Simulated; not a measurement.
**NbIr3, one cell by several methods**

```
Nb Ir
1.0
     3.89000    0.00000    0.00000
     0.00000    3.89000    0.00000
     0.00000    0.00000    3.89000
Nb Ir
1 3
Direct
  0.00000 0.00000 0.00000
  0.00000 0.50000 0.50000
  0.50000 0.00000 0.50000
  0.50000 0.50000 0.00000
```

Atom numbers follow the list: Nb1, Ir2, Ir3, Ir4.

The cell comes from COD entry 1538111, which wasn't checked; take it as a given geometry.

No spin–orbit coupling, which matters for the heavy atoms here.

Levels of theory: DFT, LDA, PAW with the program's default frozen-core files, scalar-relativistic; DFT, LDA, all-electron PAW with datasets made for the crystal, scalar-relativistic; DFT, LDA, all-electron LAPW, scalar-relativistic.

For PAW: a Γ-centred 9×9×9 k mesh, Fermi–Dirac smearing of 0.03 eV, cutoff 420 eV, no spin polarisation; the PAW files were made with PBE, and the program remakes their frozen cores for this functional. The crystal-made all-electron datasets (AE datasets) take a cutoff of 260 eV at this cell. LAPW targets a basis error of 1 meV/atom. The runs share mesh, smearing and spin set-up. Plane-wave (PAW) pressures include the program's estimate of the Pulay term.

Stress and pressure are positive in compression.

Spin–orbit coupling is left out, which moves gradients at and beside heavy atoms by some per cent and at worst by a factor of two.

In a metal, gradients converge slowly with the k mesh: the values move by tens of per cent from one mesh to another, at times in sign, so only the comparison on one mesh counts.

Levels count from the Fermi level.

```json
{"quantity": "pressure (GPa)", "PAW": "-7.66", "AE datasets": "-7.64", "LAPW": "-7.64"}
{"quantity": "highest filled level at R (eV)", "PAW": "-0.432", "AE datasets": "-0.433", "LAPW": "-0.433"}
{"quantity": "lowest empty level at R (eV)", "PAW": "0.368", "AE datasets": "0.368", "LAPW": "0.368"}
{"quantity": "highest filled level at X (eV)", "PAW": "-1.513", "AE datasets": "-1.511", "LAPW": "-1.511"}
{"quantity": "lowest empty level at X (eV)", "PAW": "0.047", "AE datasets": "0.046", "LAPW": "0.046"}
{"quantity": "largest principal field gradient Vzz at Ir2 (10²¹ V/m²)", "PAW": "-1.28", "AE datasets": "-1.35", "LAPW": "–"}
```

PAW's pressure differs from the LAPW value by -0.02 GPa.

Timing: 3 timed runs behind this (inputs of 4 atoms) took 28 s to 2.8 min of wall time each, on one thread of Arm Neoverse V2. Launch command: `dft run input.yaml --threads 1 --pin off --max-ram 4096MiB --backend cpu --events-out ev --progress --plain --runs-dir out`. The hosts were shared with other jobs. The program was a development build.
